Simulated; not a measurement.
A plane-wave DFT run (scalar-relativistic PAW potentials unless the input names others): input and command.

```yaml
crystal:
  lattice:
    - [3.0912414157, 0.0, 0.0]
    - [0.0, 3.0912414157, 0.0]
    - [0.0, 0.0, 3.0912414157]
  atoms:
    - { symbol: W, position: [0.0, 0.0, 0.0] }
    - { symbol: W, position: [0.5, 0.5, 0.5] }
basis:
  ecutwfc: "30 meV"
kpoints:
  mp_grid: { grid: [16, 16, 16] }
hamiltonian:
  xc: pbesol
scf:
  occupations: { method: gaussian, width: 0.1 }
  max_iter: 75
output:
  forces: true
  eigenvalues: true
  stress: true
```

```bash
dft run input.yaml --threads 1 --pin off --max-ram 2560MiB --backend cpu --events-out ev --progress --plain --runs-dir out
```

Q: Will this input run?

A: The program refuses it, because of a cutoff in the wrong unit (basis.ecutwfc: 420 → "30 meV"). With the sound run's settings it is accepted.

Abridged log:
```
Error: inconsistent input (basis.ecutwfc, kpoints): the smallest per-k basis holds n_pw = 0 plane waves (k-point 1, counted from 0 among those solved) but the deck needs at least 15 band(s) per channel, and no run solves more bands than the smallest per-k basis has plane waves; raise basis.ecutwfc until the smallest per-k basis, which caps the automatic band count, holds at least 15 plane waves
```